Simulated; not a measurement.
# SrO2: levels along high-symmetry lines

```
CELL_PARAMETERS angstrom
-1.77500 1.77500 3.27500
1.77500 -1.77500 3.27500
1.77500 1.77500 -3.27500
ATOMIC_POSITIONS crystal
Sr 0.00000 0.00000 0.00000
O 0.39700 0.39700 0.00000
O 0.60300 0.60300 0.00000
```

Atom numbers follow the list: Sr1, O2, O3.

The geometry is COD entry 1010114, unchecked; take it as a test cell. It is an old determination, and later ones may differ.

Level of theory: DFT, PBE, all-electron LAPW, scalar-relativistic.

Sampling and basis: a Γ-centred 8×8×9 k mesh, Fermi–Dirac smearing of 0.01 eV, basis error target 0.5 meV/atom, no spin polarisation; this mesh doesn't keep the crystal's whole symmetry, which leaves small spurious terms.

Points in fractions of the reciprocal vectors of this cell: Γ (0, 0, 0), X (0, 0, 0.5), P (0.25, 0.25, 0.25), N (0, 0.5, 0), M (0.5, 0.5, -0.5), S (0.323, 0.677, -0.323), S0 (-0.323, 0.323, 0.323). The path joins them by straight lines in the order Γ–X–P–N–Γ–M–S–S0–Γ; legs that retrace an earlier one aren't tabulated. Energies are in eV from the top of the valence band.

Q: Is there a gap, and where are the band edges?

A: 2.25 eV, direct at M (0.5, 0.5, -0.5).

Q: List the levels between -8 and 6 eV at the symmetry points.

A: 
Γ: -7.55, -4.99 (×2), -1.24 (×2), 3.34, 4.26
X: -6.70, -5.33, -4.93, -2.60, -0.40
P: -6.29, -5.20 (×2), -1.48 (×2), 4.86
N: -6.38, -6.36, -5.94, -0.75, -0.33, 4.06, 5.58
M: -6.20, -5.18 (×2), 0.00 (×2), 2.25, 5.25, 5.56
S: -6.59, -6.07, -5.80, -0.54, -0.15, 4.79, 5.30
S0: -6.59, -6.07, -5.80, -0.54, -0.15, 4.79, 5.30

Timing: the run behind this (3 atoms in its input) took 1.7 min of wall time on one thread (processor not recorded). The program was a development build.
